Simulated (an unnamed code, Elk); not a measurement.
## AgCl by two all-electron programs

```
CELL_PARAMETERS angstrom
1.87091 -5.55660 0.00000
1.87091 5.55660 0.00000
0.00000 0.00000 3.92404
ATOMIC_POSITIONS crystal
Ag 0.39656 0.60344 0.75000
Ag 0.60344 0.39656 0.25000
Cl 0.86545 0.13455 0.25000
Cl 0.13455 0.86545 0.75000
```

Atom numbers follow the list: Ag1, Ag2, Cl3, Cl4.

The cell is the one relaxed in the Materials Project (mp-570858), not relaxed further here; entries there can be hypothetical.

Methods: DFT, PBE, all-electron LAPW, scalar-relativistic (unnamed code); DFT, PBE, all-electron APW+lo, Dirac cores, scalar-relativistic bands (Elk 11.2.3 with local patches).

For LAPW: a Γ-centred 9×9×8 k mesh, Fermi–Dirac smearing of 0.03 eV, basis error target 1 meV/atom, no spin polarisation. Elk uses a Γ-centred 8×8×7 k mesh, Fermi–Dirac smearing of 0.0272 eV, R·Kmax = 8 on the mean sphere radius, lmax = 10; local orbitals for empty d or f shells were added to the species files.

Levels are in eV from the valence-band top of each run, named by the unnamed code's filling and matched by band index.

Q: Give the gap or its absence and band levels at some symmetry points and field gradients as each program finds them.

A: Gap: 0.46 eV, indirect from the line Σ0 (0.278, 0.278, 0)–Γ to Γ.
```json
{"quantity": "band gap (eV)", "unnamed code": "0.461", "Elk": "0.450", "difference": "-0.011"}
{"quantity": "third level below zero at Y (-0.500, 0.500, 0.000)", "unnamed code": "-1.682", "Elk": "-1.686", "difference": "-0.004"}
{"quantity": "highest filled level at Y (-0.500, 0.500, 0.000)", "unnamed code": "-1.476", "Elk": "-1.478", "difference": "-0.002"}
{"quantity": "lowest empty level at Y (-0.500, 0.500, 0.000)", "unnamed code": "2.041", "Elk": "2.025", "difference": "-0.016"}
{"quantity": "third empty level at Y (-0.500, 0.500, 0.000)", "unnamed code": "6.371", "Elk": "6.364", "difference": "-0.007"}
{"quantity": "third level below zero at Σ0 (0.278, 0.278, 0.000)", "unnamed code": "-0.757", "Elk": "-0.761", "difference": "-0.004"}
{"quantity": "highest filled level at Σ0 (0.278, 0.278, 0.000)", "unnamed code": "-0.068", "Elk": "-0.067", "difference": "+0.001"}
{"quantity": "lowest empty level at Σ0 (0.278, 0.278, 0.000)", "unnamed code": "2.854", "Elk": "2.835", "difference": "-0.019"}
{"quantity": "third empty level at Σ0 (0.278, 0.278, 0.000)", "unnamed code": "5.789", "Elk": "5.788", "difference": "-0.001"}
{"quantity": "third level below zero at T (-0.500, 0.500, 0.500)", "unnamed code": "-0.785", "Elk": "-0.789", "difference": "-0.004"}
{"quantity": "highest filled level at T (-0.500, 0.500, 0.500)", "unnamed code": "-0.158", "Elk": "-0.158", "difference": "0.000"}
{"quantity": "lowest empty level at T (-0.500, 0.500, 0.500)", "unnamed code": "3.650", "Elk": "3.636", "difference": "-0.014"}
{"quantity": "third empty level at T (-0.500, 0.500, 0.500)", "unnamed code": "6.799", "Elk": "6.798", "difference": "-0.001"}
{"quantity": "Vzz at Ag1 (10²¹ V/m²; the unnamed code by crystal-made datasets)", "unnamed code": "4.896", "Elk": "4.927", "difference": "+0.031"}
{"quantity": "Vzz at Cl3 (10²¹ V/m²; the unnamed code by crystal-made datasets)", "unnamed code": "-5.497", "Elk": "-5.396", "difference": "+0.101"}
```

Q: How closely do the listed levels (all under 8 eV) agree, and where least?

A: On average within 6 meV; the largest difference is 19 meV, for the lowest empty level at Σ0 (0.278, 0.278, 0.000). Mesh, smearing or basis can differ between the runs, so the differences give a measure of numerical error and don't rank the programs.

Wall-clock times with 4 atoms in the input: unnamed code (2 runs), 45 s to 1.8 min each. They ran on one thread of Intel Xeon Platinum 8375C (Ice Lake) or Intel Xeon Platinum 8488C (Sapphire Rapids), where recorded. The times give a sense of scale. Some hosts were shared, so the times are rough. The unnamed code was a development build.
